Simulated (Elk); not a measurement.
## A series in radius times cutoff on TaRu

Results calculated with Elk 11.2.3 patched, not measured. All-electron APW+lo DFT of a crystal at fixed atoms; convergence with one numerical setting: free energy less that at the reference value of the setting, and other results at the setting.

Structure of every row (space group Pm-3m, No. 221):
```
TaRu
1.0
      3.1788     0.0000     0.0000
      0.0000     3.1788     0.0000
      0.0000     0.0000     3.1788
Ta Ru
1 1
Direct
  0.50000 0.50000 0.50000
  0.00000 0.00000 0.00000
```

Settings of every row: method all-electron APW+lo; functional PBE; relativity scalar; k mesh 9x9x9; filling fermi-dirac; smearing width 0.0816 eV; density cutoff 16 1/bohr; wave l max 10; potential l max 7; inner l max 3; radial mesh scale 2; empty states per atom 8; radial step 4; loop limit 120; potential tolerance 1e-06 hartree; point nuclei yes; added local orbitals none; energy tolerance 1e-05 hartree; reference radius times cutoff 9.

Atom:
| element | start moment (sign of the seed field) | sphere radius (Å) |
| --- | --- | --- |
| Ta | 0 | 1.3124 |
| Ru | 0 | 1.2224 |

Limits: convergence sweep; no spin-orbit coupling on heavy atoms; run without spin polarisation, so a magnetic state may lie lower; the cell comes from a prototype or a list of computed structures and needn't be the stable phase.

| row | radius times cutoff | energy less reference (meV/atom) |
| --- | --- | --- |
| 1 | 4.5 | 6946 |
| 2 | 6 | ? |
| 3 | 7.5 | 166 |
| 4 | 8 | 71 |
| 5 | 9 | 0 |

Question: what energy less reference should row 2 give?

Worked fit of energy less reference. Measure energy less reference from the row at the highest cutoff, 0 meV/atom, and take the logarithm of what remains: 4.5 → 8.85, 7.5 → 5.11, 8 → 4.26. A straight line through these is ln|rest| = 14.653 − 1.287 × cutoff, so the rest falls by a factor of e every 0.777 ; from 3 rows that is a rough guide, not a law, and the row at the highest cutoff isn't the limit itself. At 6  the line gives ln|rest| = 6.931, a rest of 1024 meV/atom, and so 0 + 1024 = 1024 meV/atom.

The calculation gave 1512 meV/atom. The fit lies 488 meV/atom (32 % of the value, 7 % of the column's range) below it; its largest miss of a shown row is 109 meV/atom.

Time and hardware: 5 timed runs behind this (inputs of 2 atoms) took 20 to 51 s of wall time each (median 27 s), on one thread of AMD EPYC 9R45 (Zen 5) or Intel Xeon Platinum 8375C (Ice Lake), where recorded. Some hosts were shared with other jobs, which can slow a run.
